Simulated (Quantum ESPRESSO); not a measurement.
# Mo2N (R-3m) in Quantum ESPRESSO: equation of state

How stiff is Mo2N in PBEsol, and what volume does it want? The cell is scaled to several volumes.

Program: Quantum ESPRESSO 7.5. These are calculated values, not measurements. Logs are shortened: lines on timing, memory, paths and dates and some standing lists are left out, and cuts for length are marked.

**1. The structure**

It takes space group R-3m (No. 166, trigonal). Conventional cell: a = 2.882 Å, b = 2.882 Å, c = 15.006 Å, α = 90.00°, β = 90.00°, γ = 120.00°. Around Mo (site symmetry 3m) lie 3 N at 2.15 Å. Around N (site symmetry -3m) lie 6 Mo at 2.15 Å.

The cell comes from a database or a generator and needn't be the stable form of this composition.

**2. Single point, PBEsol, 11.27 Å³/atom**

Input file pw.in:

```
&CONTROL
  calculation = 'scf'
  prefix = 'pwscf'
  outdir = './tmp'
  pseudo_dir = './pseudo'
  tprnfor = .true.
  tstress = .true.
  disk_io = 'nowf'
/
&SYSTEM
  ibrav = 0
  nat = 3
  ntyp = 2
  ecutwfc = 45
  ecutrho = 360
  nbnd = 24
  occupations = 'smearing'
  smearing = 'fd'
  degauss = 0.00367493
/
&ELECTRONS
  conv_thr = 6d-10
  electron_maxstep = 120
  mixing_beta = 0.5
/
ATOMIC_SPECIES
Mo    95.9500 mo_pbesol_v1.uspp.F.UPF
N     14.0070 n_pbesol_v1.2.uspp.F.UPF
CELL_PARAMETERS angstrom
   1.4113692324    0.8148544062    4.8999838277
  -1.4113692324    0.8148544062    4.8999838277
   0.0000000000   -1.6297088125    4.8999838277
ATOMIC_POSITIONS crystal
Mo     0.7571085200    0.7571085200    0.7571085200
Mo     0.2428914800    0.2428914800    0.2428914800
N      0.0000000000    0.0000000000    0.0000000000
K_POINTS automatic
11 11 11 0 0 0
```

Potentials or basis: GBRV 1.5 PBEsol.

On the command line:

```bash
> OMP_NUM_THREADS=1 mpirun -n 2 pw.x -nk 2 -in pw.in > pw.out
```

pw.out:

```text
This program is part of the open-source Quantum ESPRESSO suite
     for quantum simulation of materials; please cite
[... 13 lines left out ...]
     --------------------
     sticks:   dense  smooth     PW     G-vecs:    dense   smooth      PW
     Sum        1441     719    253                26281     9339    1955

     Using Slab Decomposition

     bravais-lattice index     =            0
     lattice parameter (alat)  =       9.7583  a.u.
     unit-cell volume          =     228.1724 (a.u.)^3
     number of atoms/cell      =            3
     number of atomic types    =            2
     number of electrons       =        33.00
     number of Kohn-Sham states=           24
     kinetic-energy cutoff     =      45.0000  Ry
     charge density cutoff     =     360.0000  Ry
     scf convergence threshold =      6.0E-10
     mixing beta               =       0.5000
     number of iterations used =            8  plain     mixing
     Exchange-correlation= SLA  PW   PSX  PSC
                           (   1   4  10   8   0   0   0)

     celldm(1)=   9.758344  celldm(2)=   0.000000  celldm(3)=   0.000000
     celldm(4)=   0.000000  celldm(5)=   0.000000  celldm(6)=   0.000000

     crystal axes: (cart. coord. in units of alat)
               a(1) = (   0.273315   0.157798   0.948893 )
               a(2) = (  -0.273315   0.157798   0.948893 )
               a(3) = (   0.000000  -0.315597   0.948893 )

     reciprocal axes: (cart. coord. in units 2 pi/alat)
               b(1) = (  1.829391  1.056200  0.351286 )
               b(2) = ( -1.829391  1.056200  0.351286 )
               b(3) = (  0.000000 -2.112399  0.351286 )

     PseudoPot. # 1 for Mo read from file:
     mo_pbesol_v1.uspp.F.UPF
     Pseudo is Ultrasoft + core correction, Zval = 14.0
     Generated by new atomic code, or converted to UPF format
     Using radial grid of  889 points,  6 beta functions with:
                l(1) =   0
                l(2) =   0
                l(3) =   1
                l(4) =   1
                l(5) =   2
                l(6) =   2
     Q(r) pseudized with  6 coefficients,  rinner =    1.000   1.000   1.000
                                                       1.000   1.000

     PseudoPot. # 2 for N  read from file:
     n_pbesol_v1.2.uspp.F.UPF
     Pseudo is Ultrasoft + core correction, Zval =  5.0
     Generated by new atomic code, or converted to UPF format
     Using radial grid of  729 points,  4 beta functions with:
                l(1) =   0
                l(2) =   0
                l(3) =   1
                l(4) =   1
     Q(r) pseudized with  8 coefficients,  rinner =    0.900   0.900   0.900

     atomic species   valence    mass     pseudopotential
     Mo               14.00    95.95000     Mo( 1.00)
     N                 5.00    14.00700     N ( 1.00)

     12 Sym. Ops., with inversion, found

   Cartesian axes

     site n.     atom                  positions (alat units)
         1        Mo     tau(   1) = (   0.0000000  -0.0000000   2.1552457  )
         2        Mo     tau(   2) = (  -0.0000000  -0.0000000   0.6914343  )
         3        N      tau(   3) = (   0.0000000   0.0000000   0.0000000  )

     number of k points=   146  Fermi-Dirac smearing, width (Ry)=  0.0037

     Number of k-points >= 100: set verbosity='high' to print them.

     Dense  grid:    26281 G-vectors     FFT dimensions: (  60,  60,  60)

     Smooth grid:     9339 G-vectors     FFT dimensions: (  45,  45,  45)

     Initial potential from superposition of free atoms

     starting charge      32.9981, renormalised to      33.0000
     Starting wfcs are   30 randomized atomic wfcs

     Self-consistent Calculation

     iteration #  1     ecut=    45.00 Ry     beta= 0.50
     Davidson diagonalization with overlap
     ethr =  1.00E-02,  avg # of iterations =  2.2

     total energy              =    -298.72714084 Ry
     estimated scf accuracy    <       0.33688590 Ry

     iteration #  2     ecut=    45.00 Ry     beta= 0.50
     Davidson diagonalization with overlap
     ethr =  1.02E-03,  avg # of iterations =  2.1

     total energy              =    -298.77954197 Ry
     estimated scf accuracy    <       0.33950130 Ry

     iteration #  3     ecut=    45.00 Ry     beta= 0.50
     Davidson diagonalization with overlap
     ethr =  1.02E-03,  avg # of iterations =  1.9

     total energy              =    -298.84854386 Ry
     estimated scf accuracy    <       0.02227618 Ry

     iteration #  4     ecut=    45.00 Ry     beta= 0.50
     Davidson diagonalization with overlap
     ethr =  6.75E-05,  avg # of iterations =  2.2

     total energy              =    -298.85182750 Ry
     estimated scf accuracy    <       0.00074007 Ry

     iteration #  5     ecut=    45.00 Ry     beta= 0.50
     Davidson diagonalization with overlap
     ethr =  2.24E-06,  avg # of iterations =  3.7

     total energy              =    -298.85188912 Ry
     estimated scf accuracy    <       0.00010194 Ry

     iteration #  6     ecut=    45.00 Ry     beta= 0.50
     Davidson diagonalization with overlap
     ethr =  3.09E-07,  avg # of iterations =  2.0

     total energy              =    -298.85191418 Ry
     estimated scf accuracy    <       0.00001482 Ry

     iteration #  7     ecut=    45.00 Ry     beta= 0.50
     Davidson diagonalization with overlap
     ethr =  4.49E-08,  avg # of iterations =  2.0

     total energy              =    -298.85191708 Ry
     estimated scf accuracy    <       0.00000018 Ry

     iteration #  8     ecut=    45.00 Ry     beta= 0.50
     Davidson diagonalization with overlap
     ethr =  5.59E-10,  avg # of iterations =  3.0

     total energy              =    -298.85191717 Ry
     estimated scf accuracy    <       0.00000001 Ry

     iteration #  9     ecut=    45.00 Ry     beta= 0.50
     Davidson diagonalization with overlap
     ethr =  3.29E-11,  avg # of iterations =  2.1

     total energy              =    -298.85191717 Ry
     estimated scf accuracy    <          1.2E-09 Ry

     iteration # 10     ecut=    45.00 Ry     beta= 0.50
     Davidson diagonalization with overlap
     ethr =  3.59E-12,  avg # of iterations =  2.0

     End of self-consistent calculation

     Number of k-points >= 100: set verbosity='high' to print the bands.

     the Fermi energy is    22.4151 ev

!    total energy              =    -298.85191717 Ry
     estimated scf accuracy    <          1.2E-10 Ry
     smearing contrib. (-TS)   =      -0.00093026 Ry
     internal energy E=F+TS    =    -298.85098691 Ry

     The total energy is F=E-TS. E is the sum of the following terms:
     one-electron contribution =     -23.34452882 Ry
     hartree contribution      =      35.45670721 Ry
     xc contribution           =     -44.04672004 Ry
     ewald contribution        =    -266.91644525 Ry

     convergence has been achieved in  10 iterations

     Forces acting on atoms (cartesian axes, Ry/au):

     atom    1 type  1   force =    -0.00000000   -0.00000000    0.00159992
     atom    2 type  1   force =     0.00000000   -0.00000000   -0.00159992
     atom    3 type  2   force =    -0.00000000   -0.00000000   -0.00000000

     Total force =     0.002263     Total SCF correction =     0.000067

     Computing stress (Cartesian axis) and pressure

          total   stress  (Ry/bohr**3)                   (kbar)     P=      139.05
   0.00104430   0.00000000  -0.00000000          153.62        0.00       -0.00
   0.00000000   0.00104430   0.00000000            0.00      153.62        0.00
   0.00000000   0.00000000   0.00074711            0.00        0.00      109.90

=------------------------------------------------------------------------------=
   JOB DONE.
=------------------------------------------------------------------------------=
```

Wall time 96 s (2 MPI ranks of Arm Neoverse V2, shared host); peak memory 0.26 GiB.

Results:

- Free energy: -4066.0875 eV
- Pressure: 13.9 GPa
- Largest force: 0.041 eV/Å
- Band gap on the k mesh: none (metal or under the smearing width)

**3. Single point, PBEsol, 11.51 Å³/atom**

pw.in, as its differences from that of step 2:

```diff
@@ -29,5 +29,5 @@
 CELL_PARAMETERS angstrom
-   1.4113692324    0.8148544062    4.8999838277
-  -1.4113692324    0.8148544062    4.8999838277
-   0.0000000000   -1.6297088125    4.8999838277
+   1.4213087798    0.8205930066    4.9344918930
+  -1.4213087798    0.8205930066    4.9344918930
+   0.0000000000   -1.6411860133    4.9344918930
 ATOMIC_POSITIONS crystal
```

Potentials or basis: GBRV 1.5 PBEsol.

On the command line:

```bash
> OMP_NUM_THREADS=1 mpirun -n 2 pw.x -nk 2 -in pw.in > pw.out
```

Wall time 97 s (2 MPI ranks of Arm Neoverse V2, shared host); peak memory 0.28 GiB.

It converged, with:

| Item | Value |
| --- | --- |
| Free energy | -4066.1336 eV |
| Pressure | 5.9 GPa |
| Largest force | 0.077 eV/Å |
| Band gap on the k mesh | none (metal or under the smearing width) |

**4. Single point, PBEsol, 11.75 Å³/atom**

pw.in, as its differences from that of step 3:

```diff
@@ -29,5 +29,5 @@
 CELL_PARAMETERS angstrom
-   1.4213087798    0.8205930066    4.9344918930
-  -1.4213087798    0.8205930066    4.9344918930
-   0.0000000000   -1.6411860133    4.9344918930
+   1.4311112191    0.8262524475    4.9685239470
+  -1.4311112191    0.8262524475    4.9685239470
+   0.0000000000   -1.6525048952    4.9685239470
 ATOMIC_POSITIONS crystal
```

On the command line:

```bash
> OMP_NUM_THREADS=1 mpirun -n 2 pw.x -nk 2 -in pw.in > pw.out
```

Run time: 97 s. Hardware: 2 MPI ranks of Arm Neoverse V2, shared host; peak memory 0.28 GiB.

It converged, with:

- Free energy: -4066.1455 eV
- Pressure: -1.4 GPa
- Largest force: 0.184 eV/Å
- Band gap on the k mesh: none (metal or under the smearing width)

**5. Single point, PBEsol, 11.99 Å³/atom**

pw.in, as its differences from that of step 4:

```diff
@@ -29,5 +29,5 @@
 CELL_PARAMETERS angstrom
-   1.4311112191    0.8262524475    4.9685239470
-  -1.4311112191    0.8262524475    4.9685239470
-   0.0000000000   -1.6525048952    4.9685239470
+   1.4407811828    0.8318354037    5.0020960731
+  -1.4407811828    0.8318354037    5.0020960731
+   0.0000000000   -1.6636708075    5.0020960731
 ATOMIC_POSITIONS crystal
```

On the command line:

```bash
> OMP_NUM_THREADS=1 mpirun -n 2 pw.x -nk 2 -in pw.in > pw.out
```

Run time: 97 s. Hardware: 2 MPI ranks of Arm Neoverse V2, shared host; peak memory 0.28 GiB.

The run converged. Its results:

| Property | Result |
| --- | --- |
| Free energy | -4066.1266 eV |
| Pressure | -7.8 GPa |
| Largest force | 0.281 eV/Å |
| Band gap on the k mesh | none (metal or under the smearing width) |

**6. Single point, PBEsol, 12.23 Å³/atom**

pw.in, as its differences from that of step 5:

```diff
@@ -29,5 +29,5 @@
 CELL_PARAMETERS angstrom
-   1.4407811828    0.8318354037    5.0020960731
-  -1.4407811828    0.8318354037    5.0020960731
-   0.0000000000   -1.6636708075    5.0020960731
+   1.4503230581    0.8373444080    5.0352235026
+  -1.4503230581    0.8373444080    5.0352235026
+   0.0000000000   -1.6746888161    5.0352235026
 ATOMIC_POSITIONS crystal
```

Potentials or basis: GBRV 1.5 PBEsol.

On the command line:

```bash
> OMP_NUM_THREADS=1 mpirun -n 2 pw.x -nk 2 -in pw.in > pw.out
```

Run time: 97 s. Hardware: 2 MPI ranks of Arm Neoverse V2, shared host; peak memory 0.3 GiB.

The run converged. Its results:

```
Free energy            : -4066.0804 eV
Pressure               : -13.6 GPa
Largest force          : 0.370 eV/Å
Band gap on the k mesh : none (metal or under the smearing width)
```

**7. Single point, PBEsol, 12.47 Å³/atom**

pw.in, as its differences from that of step 6:

```diff
@@ -29,5 +29,5 @@
 CELL_PARAMETERS angstrom
-   1.4503230581    0.8373444080    5.0352235026
-  -1.4503230581    0.8373444080    5.0352235026
-   0.0000000000   -1.6746888161    5.0352235026
+   1.4597410042    0.8427818617    5.0679206753
+  -1.4597410042    0.8427818617    5.0679206753
+   0.0000000000   -1.6855637235    5.0679206753
 ATOMIC_POSITIONS crystal
```

On the command line:

```bash
> OMP_NUM_THREADS=1 mpirun -n 2 pw.x -nk 2 -in pw.in > pw.out
```

Wall time 98 s (2 MPI ranks of Arm Neoverse V2, shared host); peak memory 0.3 GiB.

The run converged. Its results:

```
Free energy            : -4066.0095 eV
Pressure               : -18.8 GPa
Largest force          : 0.450 eV/Å
Band gap on the k mesh : none (metal or under the smearing width)
```

**8. Single point, PBEsol, 12.71 Å³/atom**

pw.in, as its differences from that of step 7:

```diff
@@ -29,5 +29,5 @@
 CELL_PARAMETERS angstrom
-   1.4597410042    0.8427818617    5.0679206753
-  -1.4597410042    0.8427818617    5.0679206753
-   0.0000000000   -1.6855637235    5.0679206753
+   1.4690389683    0.8481500438    5.1002012951
+  -1.4690389683    0.8481500438    5.1002012951
+   0.0000000000   -1.6963000876    5.1002012951
 ATOMIC_POSITIONS crystal
```

On the command line:

```bash
> OMP_NUM_THREADS=1 mpirun -n 2 pw.x -nk 2 -in pw.in > pw.out
```

Run time: 1.8 min. Hardware: 2 MPI ranks of Arm Neoverse V2, shared host; peak memory 0.3 GiB.

Results (log left out):

| Item | Value |
| --- | --- |
| Free energy | -4065.9166 eV |
| Pressure | -23.4 GPa |
| Largest force | 0.523 eV/Å |
| Band gap on the k mesh | none (metal or under the smearing width) |

**9. Equation of state, PBEsol**

Potentials or basis: GBRV 1.5 PBEsol.

This step only gathers the single runs of the series.

What came out:

- Equilibrium volume: 11.72 Å³/atom
- Bulk modulus at fixed shape and positions: 338 GPa
- Pressure derivative of the bulk modulus: 4.4

Energy against volume, from the lowest point:
| volume (Å³/atom) | energy (meV/atom) |
| --- | --- |
| 11.271 | 19.33 |
| 11.510 | 3.96 |
| 11.750 | 0.00 |
| 11.990 | 6.28 |
| 12.230 | 21.70 |
| 12.470 | 45.34 |
| 12.709 | 76.30 |

Caveat: the cell was scaled at fixed shape and fractional positions, which overstates the stiffness of a crystal with free parameters, most of all of layers and chains.
